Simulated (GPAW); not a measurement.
Crystal: BaO.

```
CELL_PARAMETERS angstrom
0.00000 2.75000 2.75000
2.75000 0.00000 2.75000
2.75000 2.75000 0.00000
ATOMIC_POSITIONS crystal
Ba 0.00000 0.00000 0.00000
O 0.50000 0.50000 0.50000
```

Base run:

| Item | Value |
| --- | --- |
| Program | GPAW 26.7.0 |
| Functional | PBEsol |
| Potentials or basis | PAW data sets generated in the run's folder for this functional |
| Cutoff | 800 eV |
| Basis | pw |
| k mesh | 8 × 8 × 8 |
| Occupations | fermi-dirac, width 0.05 eV |
| Spin | no spin polarisation |

Its results: band gap on the k mesh 1.82 eV, direct; pressure 0.8 GPa.

Q: The run is repeated on the same cell with these changes: spin from no spin polarisation to spin-orbit coupling, no magnetisation. What comes out?

A: Band gap on the k mesh 1.74 eV, direct; pressure 0.8 GPa.


Caveats: spin-orbit coupling is left out, which moves the levels of the heavy elements (some runs); spin-orbit coupling was added after a scalar SCF, so levels and gaps hold it while energy, forces, pressure and moments don't (some runs); this program's spin-orbit splittings come out too wide for heavy elements (some runs).

Of two timed runs behind this (PBEsol band structure; inputs of 2 atoms), the shorter needed 50 s of wall time and the longer 57 s, on one thread of Intel Xeon 6975P-C (Granite Rapids). The hosts were shared with other jobs.
